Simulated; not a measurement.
Crystal: Cu.

```
CELL_PARAMETERS angstrom
0.00000 1.80750 1.80750
1.80750 0.00000 1.80750
1.80750 1.80750 0.00000
ATOMIC_POSITIONS crystal
Cu 0.00000 0.00000 0.00000
```

Base run:

| Quantity | Value |
| --- | --- |
| Program | unnamed code |
| Functional | PBEsol |
| Potentials or basis | all-electron LAPW, scalar-relativistic |
| Cutoff | 295 eV (chosen from the basis error) |
| Basis error allowed | 0.001 eV/atom |
| k mesh | 13 × 13 × 13 |
| Occupations | fermi-dirac, width 0.05 eV |
| Spin | no spin polarisation |

Its results: pressure -6.6 GPa.

Q: The run is repeated on the same cell with these changes: functional from PBEsol to r2SCAN. What comes out?

A: Pressure -5.0 GPa.

Cost: of two timed runs behind this, the shorter took 4.7 s of wall time and the longer 5.9 s, on one thread of Intel Xeon 6975P-C (Granite Rapids) or Intel Xeon Platinum 8488C (Sapphire Rapids). Shared hosts; development build.
